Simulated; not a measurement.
**TeMoS: properties of a relaxed candidate**

This session takes a relaxed cell of TeMoS and sets out to compute bands, density of states and charges and tighten the relaxation.

Computed with an electronic-structure code (DFT PBE, scalar-relativistic, plane waves, PAW, unless a step's input says otherwise).

## 1. The starting structure

Symmetry: P3m1, No. 156, trigonal system. Conventional cell: a = 3.358 Å, b = 3.358 Å, c = 23.989 Å, α = 90.00°, β = 90.00°, γ = 120.00°. Te (site symmetry 3m) is surrounded by 3 Mo at 2.71 Å. Mo (site symmetry 3m) is surrounded by 6 S at 2.46 Å. Mo (site symmetry 3m) has 6 Te at 2.71 Å as nearest neighbours. S (site symmetry 3m) has 3 Mo at 2.46 Å as nearest neighbours.

As a file:

```cif
data_structure
_symmetry_space_group_name_H-M 'P3m1'
_symmetry_Int_Tables_number 156
_cell_length_a 3.3580
_cell_length_b 3.3580
_cell_length_c 23.9888
_cell_angle_alpha 90.000
_cell_angle_beta 90.000
_cell_angle_gamma 120.000
_cell_volume 234.26
loop_
_atom_site_label
_atom_site_type_symbol
_atom_site_symmetry_multiplicity
_atom_site_Wyckoff_symbol
_atom_site_fract_x
_atom_site_fract_y
_atom_site_fract_z
_atom_site_occupancy
Te1 Te 1 b 0.33333 0.66667 0.53437 1
Te2 Te 1 b 0.33333 0.66667 0.37687 1
Mo1 Mo 1 b 0.33333 0.66667 0.14624 1
Mo2 Mo 1 c 0.66667 0.33333 0.45566 1
S1 S 1 c 0.66667 0.33333 0.08335 1
S2 S 1 c 0.66667 0.33333 0.20912 1
```

At a tolerance of 0.05 Å it has space group P3m1 (No. 156); it has 39.04 Å³/atom, an uncorrected energy of -0.50 eV/atom over the elements.

## 2. Static run: bands, density of states and charges

input.yaml

```yaml
crystal:
  lattice:
    - [3.3579703144, 0.0, 0.0]
    - [-1.6789851572, 2.9080875975, 0.0]
    - [0.0, 0.0, 23.9887531967]
  atoms:
    - { symbol: Te, position: [0.3333333333, 0.6666666667, 0.5343708485] }
    - { symbol: Te, position: [0.3333333333, 0.6666666667, 0.3768650853] }
    - { symbol: Mo, position: [0.3333333333, 0.6666666667, 0.1462384715] }
    - { symbol: Mo, position: [0.6666666667, 0.3333333333, 0.4556600975] }
    - { symbol: S, position: [0.6666666667, 0.3333333333, 0.0833464452] }
    - { symbol: S, position: [0.6666666667, 0.3333333333, 0.209123042] }
basis:
  ecutwfc: 420
kpoints:
  mp_grid: { grid: [12, 12, 2] }
  band_path:
    path:
      - [[0.0, 0.0, 0.0], [0.5, 0.0, 0.0], [0.33333333, 0.33333333, 0.0], [0.0, 0.0, 0.0], [0.0, 0.0, 0.5], [0.5, 0.0, 0.5], [0.33333333, 0.33333333, 0.5], [0.0, 0.0, 0.5]]
      - [[0.5, 0.0, 0.5], [0.5, 0.0, 0.0]]
      - [[0.33333333, 0.33333333, 0.5], [0.33333333, 0.33333333, 0.0]]
    npoints: 14
hamiltonian:
  xc: pbe
scf:
  occupations: { method: gaussian, width: 0.1 }
  n_extra_bands: 15
output:
  forces: true
  stress: true
  eigenvalues: true
  populations: true
  dos: { projected: true, de: 0.02, nscf_kmesh: { grid: [15, 15, 3] } }
  bader: true
  write_density: true
  write_potential: true
  elf: true
  volumetric_format: npy
```

The run is started by

```bash
$ dft run input.yaml --threads 1 --pin off --max-ram 2560MiB --backend cpu --events-out ev --progress --plain --runs-dir out
```

What it wrote:

```text
Warning: RAYON_NUM_THREADS=1 ignored (pool sized by the plan → 1); use --threads N
scf.n_extra_bands = 15 over 36 filled bands (N_el = 72.0): the run solves 51 bands
Engine: dft, x86_64-unknown-linux-gnu
Pseudopotentials: kind: paw
Pseudopotential: Te, paw, valence charge 16, recommended cutoff 420 eV (normal), Te.paw
Pseudopotential: Mo, paw, valence charge 14, recommended cutoff 420 eV (normal), Mo.paw
Pseudopotential: S, paw, valence charge 6, recommended cutoff 420 eV (normal), S.paw
Functional definition: PBE
  parameter kappa = 0.804
  parameter beta = 0.06672455060314922
  exchange = pbe_x(kappa = kappa, mu = beta*pi^2/3)
  correlation = pbe_c(beta = beta)
Crystal: 6 atoms, lattice volume = 234.257 Å³
Basis set: ecut = 420 eV, 4617 PW (Γ), exchange–correlation on 48×48×324 points (8 copies of the dense FFT grid, shifted against one another)
Bands: 51, of which v1, the nominal top of the filled ones, is band 36 counted from 1 (35 counted from 0)
Symmetry: 6 space group operations
Space group: P3m1 (ITA 156), of the structure as read, at distance tolerance 6.2e-5 Å
k-points: 38 of 288 (time reversal used)
Non-local potential: Te, projectors of the file, l = 0: 2, l = 1: 2, l = 2: 2, l = 3: 2
Non-local potential: Mo, projectors of the file, l = 0: 3, l = 1: 2, l = 2: 2, l = 3: 1
Non-local potential: S, projectors of the file, l = 0: 2, l = 1: 2, l = 2: 2
PAW form: soft (Blöchl's): semilocal exchange-correlation on the pseudo side does not see the compensation charge
PAW one-centre angular grid: Te, 590 points (default); XC on 64 Gauss nodes
PAW one-centre angular grid: Mo, 590 points (default); XC on 64 Gauss nodes
PAW one-centre angular grid: S, 110 points (default); XC on 64 Gauss nodes
Initial density: superposition of atomic densities (neutral atoms: chi_scale 0, normalization atom), corrected by the library's trained network
Initial wavefunctions: pseudopotential atomic-orbital guess
Functional: x = pbe(κ = 0.804, μ = 0.2195149727645171), c = pbe(β = 0.06672455060314922)
SCF iter   1: F=—  HF=-25679.080356 eV  |F-HF|=—  |Δ(HF+E_count)|=         —  Δρ=4.49e-3  dr2=1.08e-1  ethr=1.77e-3  ⟨swp⟩=10.0  Hψ=9926  notcnv=0  defer=54
preconditioner: auto → Resta (q_TF=auto, 2.241 Å⁻¹)  ε∞=3.4  [insulator: Δε(μ)=0.307 eV  Ē_g=9.365 eV  σ=0.100 eV  W_gap=0.97  n_scr=46 (ndim 8)  ℏωp=14.6 eV  f_vac=0.430  D(μ)=0.04/eV (n_scr^D=0)  ε∞_Penn≈3.4  vacuum switching on, ρ_ref=6.4e-3 e/Å³]
SCF iter   2: F=—  HF=-25679.080569 eV  |F-HF|=—  |Δ(HF+E_count)|=   2.14e-4  Δρ=3.07e-3  dr2=5.08e-2  ethr=1.50e-4  ⟨swp⟩=2.2  Hψ=2825  notcnv=0  defer=246
preconditioner: auto → LDOS  [insulator: Δε(μ)=0.206 eV  Ē_g=9.379 eV  σ=0.100 eV  W_gap=0.62  n_scr=46 (ndim 8)  ℏωp=14.6 eV  f_vac=0.430  D(μ)=0.57/eV (n_scr^D=4)  ε∞_Penn≈3.4  β→1.0]
SCF iter   3: F=—  HF=-25679.082692 eV  |F-HF|=—  |Δ(HF+E_count)|=   2.12e-3  Δρ=2.33e-3  dr2=3.33e-2  ethr=7.06e-5  ⟨swp⟩=2.0  Hψ=2337  notcnv=0  defer=246
SCF iter   4: F=—  HF=-25679.081158 eV  |F-HF|=—  |Δ(HF+E_count)|=   1.53e-3  Δρ=9.90e-4  dr2=1.38e-2  ethr=4.63e-5  ⟨swp⟩=2.0  Hψ=1947  notcnv=0  defer=246
SCF iter   5: F=—  HF=-25679.080030 eV  |F-HF|=—  |Δ(HF+E_count)|=   1.13e-3  Δρ=4.40e-4  dr2=5.34e-4  ethr=1.91e-5  ⟨swp⟩=2.0  Hψ=1843  notcnv=0  defer=246
SCF iter   6: F=—  HF=-25679.080268 eV  |F-HF|=—  |Δ(HF+E_count)|=   2.38e-4  Δρ=3.08e-4  dr2=7.45e-4  ethr=7.42e-7  ⟨swp⟩=2.0  Hψ=2236  notcnv=0  defer=251
SCF iter   7: F=—  HF=-25679.080226 eV  |F-HF|=—  |Δ(HF+E_count)|=   4.14e-5  Δρ=8.28e-5  dr2=7.45e-6  ethr=7.42e-7  ⟨swp⟩=2.0  Hψ=1950  notcnv=0  defer=251
SCF iter   8: F=—  HF=-25679.080210 eV  |F-HF|=—  |Δ(HF+E_count)|=   1.67e-5  Δρ=2.82e-5  dr2=2.15e-6  ethr=1.03e-8  ⟨swp⟩=2.9  Hψ=3586  notcnv=0  defer=276
SCF iter   9: F=—  HF=-25679.080211 eV  |F-HF|=—  |Δ(HF+E_count)|=   1.30e-6  Δρ=5.39e-6  dr2=1.38e-7  ethr=2.99e-9  ⟨swp⟩=2.0  Hψ=2129  notcnv=0  defer=276
SCF iter  10: F=-25679.080211 eV  HF=-25679.080211 eV  |F-HF|=3.65e-8  |Δ(HF+E_count)|=   8.17e-8  Δρ=1.99e-6  dr2=1.03e-8  ethr=1.39e-10  ⟨swp⟩=21.4  Hψ=15371  notcnv=0
SCF 1 converged in 10 iterations: F = -25679.080211 eV  dr2 = 1.03e-8
NSCF: frozen V_eff on 129 k-points
NSCF: frozen V_eff on 73 k-points
WARN: The output density's exchange-correlation potential varies sharply where the density is thin. Do not read a vacuum level from v_tot or v_xc, or from such a field of the output density. On a cell that repeats whose density bears no net charge and no dipole along the vacuum's axis use v_es (v_loc + v_h of the components); under efield.dipole_correction with no amplitude use v_es + v_field, which holds any external_charges[].barrier, or the levels of the report's work_function block, which leave it out; under a non-zero efield.amplitude the vacuum is tilted and has no level; on a cell that repeats and bears such a dipole with no correction it is tilted too, and efield.dipole_correction with no amplitude gives each side of its ramp a level where efield: is served; in a cell that repeats whose density bears a net charge (total_charge, or a fill off its count) it is curved and has none; of a slab under crystal.periodic whose density bears no net charge use v_es, which has a level on each side, short of where the two are joined; of another it falls or rises all the way out and has none; of a slab beside external_charges read slab_vacuum_level instead, which it has where they leave it neutral. The grid or the basis barely resolves most such structure, and the values can differ between equally converged runs; as a rule a tighter scf.convergence.dr2_threshold does not remove it. Where the density itself ripples (under the LDA too) a higher basis.ecutwfc lessens it. The files hold the spikes' plane waves up to the density's cutoff. Files: v_tot_of_output_density and the like, and their columns of v_z.tsv (output.write_potential); v_xc_of_output_density and the like, and their columns of v_comp_z.tsv (output.write_potential_components). Measured: with its Gaussian average of σ = 0.25 Å subtracted twice, the exchange-correlation potential is over 0.1 eV at 288 of the grid points where the equally averaged density (valence and model cores) is under 1e-3 e/Å³, and 0.329 eV at the most among them, at an averaged density of 5.1e-8 e/Å³. The input density's (outcome.potential() and, of a run that writes arrays, v_tot and v_xc) is over 0.1 eV, so measured, at 2 points of its own thin density, 0.182 eV at the most. See output.write_potential in the manual, Limitations
SCF converged after 10 iterations
Free energy (F): -25679.080211 eV
Harris-Foulkes:  -25679.080211 eV  (|F-HF|=3.65e-8)
Internal energy: -25679.077580 eV  (E = F + TS)
E sigma→0 (E₀):  -25679.078896 eV
Entropy (-TS):   -0.002631 eV (-0.438 meV/atom)
Fermi energy:    4.497606 eV
--- Per-component energies (eV) ---
  E_band       = -1276.201938
  E_kinetic    = 1457.175748
  E_local      = -45710.073230  (includes V_loc(G=0)·N_el)
  E_nonlocal   = -277.309513
  E_hartree    = 22576.897037
  E_xc         = -810.009029
  E_vxc        = -841.545395  (∫ρ·V_xc dr)
  E_paw        = -16928.296978  (= ΣΔE_a)
  E_vpaw       = -1058.249269  (= ΣTr[D̂ρ^β])
  E_aug_tail   = -0.000256  (compensation charges beyond the density's cutoff)
  E_ewald      = 14012.538639
  E_smearing   = -0.002631  (= −TS)
  E_closure    = -0.000000  (closes the sum)
  Σ components = -25679.080211   (vs F -25679.080211, Δ=0.00e0)
--- Forces (eV/Å), atoms counted from 1 ---
  atom   1  Te     0.00000000     0.00000000     0.00012055
  atom   2  Te    -0.00000000     0.00000000     0.00030188
  atom   3  Mo     0.00000000    -0.00000000    -0.00053046
  atom   4  Mo     0.00000000    -0.00000000    -0.00015716
  atom   5  S      0.00000000    -0.00000000    -0.00040217
  atom   6  S      0.00000000    -0.00000000     0.00067347
  max |Σ_I F_I| component: 6.11e-6 eV/Å
--- Stress (GPa, compression-positive) ---
       -0.002325       0.000000      -0.000000
        0.000000      -0.002325      -0.000000
       -0.000000      -0.000000       0.000749
  P = ⅓ Tr σ = -0.0013 GPa (-0.013 kbar)
--- Band table (eV; the first three rows and the last of 38) ---
  k-point 0: bands = ["-57.5934", "-56.2956", "-32.3922", "-32.3922", "-32.3758", "-32.3758", "-32.3081", "-32.3081", "-32.2929", "-32.2904", "-32.2904", "-32.2769", "-31.6227", "-31.5938", "-31.5938", "-30.5528", "-30.2499", "-30.2499", "-10.2767", "-8.9285", "-8.8837", "-8.1134", "-1.7762", "-1.1013", "0.5364", "0.5364", "1.6186", "1.6186", "1.6724", "2.3142", "2.9774", "2.9774", "3.2225", "3.7748", "3.7748", "3.9419", "5.8106", "5.8106", "6.1741", "6.1741", "7.9802", "7.9802", "8.2056", "8.2056", "8.3897", "8.6113", "9.1383", "10.0630", "10.5696", "11.5603", "11.7145"]
  k-point 1: bands = ["-57.5934", "-56.2956", "-32.3922", "-32.3922", "-32.3758", "-32.3758", "-32.3081", "-32.3081", "-32.2929", "-32.2904", "-32.2904", "-32.2769", "-31.6227", "-31.5938", "-31.5938", "-30.5528", "-30.2499", "-30.2499", "-10.2767", "-8.9285", "-8.8837", "-8.1134", "-1.7762", "-1.1013", "0.5364", "0.5364", "1.6186", "1.6186", "1.6724", "2.3142", "2.9774", "2.9774", "3.2225", "3.7748", "3.7748", "3.9419", "5.8106", "5.8106", "6.1741", "6.1741", "7.9802", "7.9802", "8.2056", "8.2056", "8.4093", "8.5758", "9.1584", "10.1168", "10.4690", "11.5525", "11.7368"]
  k-point 2: bands = ["-57.5922", "-56.2944", "-32.3923", "-32.3897", "-32.3764", "-32.3733", "-32.3094", "-32.3087", "-32.2934", "-32.2910", "-32.2908", "-32.2756", "-31.6199", "-31.6085", "-31.5972", "-30.5468", "-30.2642", "-30.2528", "-10.1961", "-8.8716", "-8.7966", "-8.0263", "-1.6833", "-0.9744", "0.3542", "0.6238", "1.2470", "1.4871", "1.7003", "2.4656", "2.7396", "3.0759", "3.2564", "3.6334", "3.7130", "3.8559", "5.7084", "5.9719", "6.0090", "6.0711", "7.4495", "7.4872", "7.9435", "8.0252", "8.5609", "8.9467", "9.3327", "10.2124", "10.7029", "11.8248", "12.0837"]
  k-point 37: bands = ["-57.5730", "-56.2758", "-32.3897", "-32.3684", "-32.3593", "-32.3536", "-32.3306", "-32.3244", "-32.3029", "-32.3011", "-32.2767", "-32.2567", "-31.7584", "-31.7286", "-31.5759", "-30.4528", "-30.4126", "-30.3731", "-8.6971", "-8.3121", "-5.8784", "-5.8575", "-1.5018", "-0.7897", "-0.6597", "-0.5474", "-0.3401", "-0.0908", "0.0843", "0.8026", "0.8499", "1.3949", "1.6827", "2.2067", "3.2614", "4.2629", "4.4540", "5.7148", "5.8467", "6.4933", "6.6792", "7.0792", "7.5184", "8.7421", "9.3449", "9.6446", "10.2805", "11.0470", "11.5003", "12.6309", "12.6781"]
--- Löwdin populations: 6 sites ---
  site symbol       q [e]
     0     Te     15.8473
     1     Te     15.8330
     2     Mo     13.5965
     3     Mo     14.0884
     4      S      6.1078
     5      S      6.1232
  spilling = 0.005609 (of n_electrons = 72.000000)
--- Bader charges: 6 sites ---
  site symbol  charge [e]  shift [e]
     0     Te     -0.2736     0.0003
     1     Te     -0.2547     0.0003
     2     Mo      1.2866     0.0013
     3     Mo      0.5528     0.0007
     4      S     -0.6472     0.0006
     5      S     -0.6639     0.0006
  estimated error of the sums over rays = 5.0e-4 e
```

Wall time 3.5 min (1 thread of Intel Xeon at 2.70GHz, shared host); peak memory 1.1 GiB.

By site:

| atom | Löwdin electrons | Bader charge (e) | Bader volume (Å³) |
| --- | --- | --- | --- |
| Te1 | 15.85 | -0.27 | 31.5 |
| Te2 | 15.83 | -0.25 | 31.6 |
| Mo3 | 13.60 | +1.29 | 13.8 |
| Mo4 | 14.09 | +0.55 | 15.7 |
| S5 | 6.11 | -0.65 | 25.3 |
| S6 | 6.12 | -0.66 | 26.1 |

The Löwdin counts miss 0.40 of the 72 electrons, which the atomic orbitals do not span, so they are no charges.

From bands.tsv, the levels nearest the Fermi level at the path's corners, in eV from the Fermi level:

```
point  band 33  band 34  band 35  band 36  band 37  band 38  band 39  band 40
    Γ    -1.27    -0.72    -0.72    -0.56     1.31     1.31     1.68     1.68
    M    -2.32    -1.58    -1.14    -0.03     0.62     1.05     1.62     1.69
    K    -2.81    -2.29    -1.24    -0.23    -0.04     1.22     1.35     2.00
    Γ    -1.27    -0.72    -0.72    -0.56     1.31     1.31     1.68     1.68
    A    -1.27    -0.72    -0.72    -0.56     1.31     1.31     1.68     1.68
    L    -2.32    -1.58    -1.14    -0.03     0.62     1.05     1.62     1.69
    H    -2.81    -2.29    -1.24    -0.23    -0.04     1.22     1.35     2.00
    A    -1.27    -0.72    -0.72    -0.56     1.31     1.31     1.68     1.68
    L    -2.32    -1.58    -1.14    -0.03     0.62     1.05     1.62     1.69
    M    -2.32    -1.58    -1.14    -0.03     0.62     1.05     1.62     1.69
    H    -2.81    -2.29    -1.24    -0.23    -0.04     1.22     1.35     2.00
    K    -2.81    -2.29    -1.24    -0.23    -0.04     1.22     1.35     2.00
```

States per cell in windows of 1 eV, from dos.tsv and pdos.tsv (zero at the Fermi level):

```
from  to  total  Te 5p  Mo 4d  S 3p
  -6  -5   4.20   1.28   1.10  1.50
  -5  -4   4.97   0.92   1.40  2.24
  -4  -3   5.63   1.74   1.78  1.75
  -3  -2   4.87   1.60   1.30  1.71
  -2  -1   5.17   1.27   2.93  0.73
  -1   0   2.28   0.89   1.25  0.05
   0   1   2.09   0.14   1.49  0.36
   1   2   6.71   0.90   4.02  1.32
   2   3   4.72   0.96   2.25  1.08
   3   4   2.41   1.22   0.86  0.08
   4   5   1.56   0.10   0.11  0.02
   5   6   3.12   0.10   0.07  0.08
```

A further 45 or so states lie below the table's range.

Density in a lattice plane of the grid's cell (edges 3.36 and 23.99 Å, at 0.333 of the third edge), which holds Mo and S.

Ten even steps from '0' (0.00 e/Å³) to '9' (6.52 e/Å³):
```
000000
000000
000000
000000
000000
000000
000000
000000
000000
000000
000696
000000
000000
000000
000000
000101
010000
000111
000010
000000
```
Columns run along the first of these edges and rows up along the second, over one cell in 6 and 20 even steps from the bottom left corner. Atoms in the plane (fractional): Mo at (0.67, 0.46), S at (0.67, 0.08), S at (0.67, 0.21).

ELF in the same plane.

Values, 12 rows by 6 columns:
```
0.00 0.00 0.00 0.00 0.00 0.00
0.00 0.00 0.00 0.00 0.00 0.00
0.00 0.00 0.00 0.00 0.00 0.00
0.00 0.01 0.00 0.00 0.00 0.00
0.55 0.71 0.53 0.13 0.03 0.11
0.52 0.55 0.51 0.24 0.20 0.23
0.44 0.54 0.43 0.23 0.32 0.23
0.58 0.72 0.57 0.15 0.03 0.13
0.43 0.03 0.43 0.89 0.95 0.89
0.20 0.16 0.22 0.54 0.60 0.55
0.69 0.15 0.67 0.67 0.01 0.69
0.05 0.00 0.05 0.37 0.53 0.38
```
Columns run along the first of these edges and rows up along the second, over one cell in 6 and 12 even steps from the bottom left corner. Atoms in the plane (fractional): Mo at (0.67, 0.46), S at (0.67, 0.08), S at (0.67, 0.21).

Both are smooth fields of the valence electrons: close to the nuclei they are not physical.

Maxima of ELF outside the ion cores: 0.95 beside S, off the lines to its neighbours, 0.8 Å from S; 0.87 on the S–Mo line, 0.8 Å from S; 0.86 beside Te, off the lines to its neighbours, 1.6 Å from Te.

## 3. The same system, input altered

input.yaml

```yaml
crystal:
  lattice:
    - [3.3579703144, 0.0, 0.0]
    - [-1.6789851572, 2.9080875975, 0.0]
    - [0.0, 0.0, 23.9887531967]
  atoms:
    - { symbol: Te, position: [0.3333333333, 0.6666666667, 0.5343708485] }
    - { symbol: Te, position: [0.3333333333, 0.6666666667, 0.3768650853] }
    - { symbol: Mo, position: [0.3333333333, 0.6666666667, 0.1462384715] }
    - { symbol: Mo, position: [0.6666666667, 0.3333333333, 0.4556600975] }
    - { symbol: S, position: [0.6666666667, 0.3333333333, 0.0833464452] }
    - { symbol: S, position: [0.6666666667, 0.3333333333, 0.209123042] }
basis:
  ecutwfc: 420
  ecutrho_ratio: 2
kpoints:
  mp_grid: { grid: [12, 12, 2] }
hamiltonian:
  xc: pbe
scf:
  occupations: { method: gaussian, width: 0.1 }
  max_iter: 80
output:
  forces: true
  eigenvalues: true
  stress: true
```

The run is started by

```bash
$ dft run input.yaml --threads 1 --pin off --max-ram 2560MiB --backend cpu --events-out ev --progress --plain --runs-dir out
```

What it wrote (excerpt; [...] marks lines left out):

```text
Warning: basis.ecutrho_ratio = 2 (ecutrho = 840 eV) is below the records' recommended 1680 eV
settings of this run that can trade accuracy for cost: basis.ecutrho_ratio < 4. Do not mix this run's numbers with those of runs without the same settings; the input reference describes each key
Warning: RAYON_NUM_THREADS=1 ignored (pool sized by the plan → 1); use --threads N
[...]
[... 5 set-up lines as earlier in the session ...]
[...]
Crystal: 6 atoms, lattice volume = 234.257 Å³
Basis set: ecut = 420 eV, 4617 PW (Γ), exchange–correlation on 40×40×288 points (8 copies of the dense FFT grid, shifted against one another)
[...]
SCF converged after 10 iterations
Free energy (F): -25679.079776 eV
[...]
E sigma→0 (E₀):  -25679.078460 eV
Entropy (-TS):   -0.002631 eV (-0.439 meV/atom)
Fermi energy:    4.497898 eV
[...]
--- Forces (eV/Å), atoms counted from 1 ---
  atom   1  Te     0.00000000     0.00000000     0.00080425
  atom   2  Te     0.00000000     0.00000000    -0.00082345
  atom   3  Mo    -0.00000000    -0.00000000    -0.00063928
  atom   4  Mo     0.00000000    -0.00000000    -0.00003597
  atom   5  S      0.00000000    -0.00000000     0.00000986
  atom   6  S      0.00000000    -0.00000000     0.00059571
[...]
--- Stress (GPa, compression-positive) ---
       -0.007521       0.000000      -0.000000
        0.000000      -0.007521      -0.000000
       -0.000000      -0.000000       0.000618
  P = ⅓ Tr σ = -0.0048 GPa (-0.048 kbar)
--- Band table (eV; the first three rows and the last of 38) ---
[...]
settings of this run that can trade accuracy for cost: basis.ecutrho_ratio < 4. Do not mix this run's numbers with those of runs without the same settings; the input reference describes each key
```

Run time: 38 s. Hardware: 1 thread of Intel Xeon at 2.70GHz, shared host; peak memory 0.57 GiB.

## 4. Checking the result

The program finished normally, with warnings (cutoff below recommended). Its log warns: «basis.ecutrho_ratio = 2 (ecutrho = 840 eV) is below the records' recommended 1680 eV»

In the input, basis.ecutrho_ratio is 2. The risk: density grid too coarse. Here it did no harm, as the sound run's energy shows (within 1 meV an atom).

The way back: delete basis.ecutrho_ratio (the default then holds).

| run | ending | energy change | pressure (GPa) | gap (eV) | force (eV/Å) | cycles | time |
| --- | --- | --- | --- | --- | --- | --- | --- |
| step 2 | converged | 0 | 0.0 | 0.00 | 0.00 | 10 | 3.5 min |
| altered | converged | +0.1 meV/atom | 0.0 | 0.00 | 0.00 | 10 | 38 s |

Changing the numerical grids hardly moves the energy: +0.1 meV/atom.

[end of part 1 of 2]
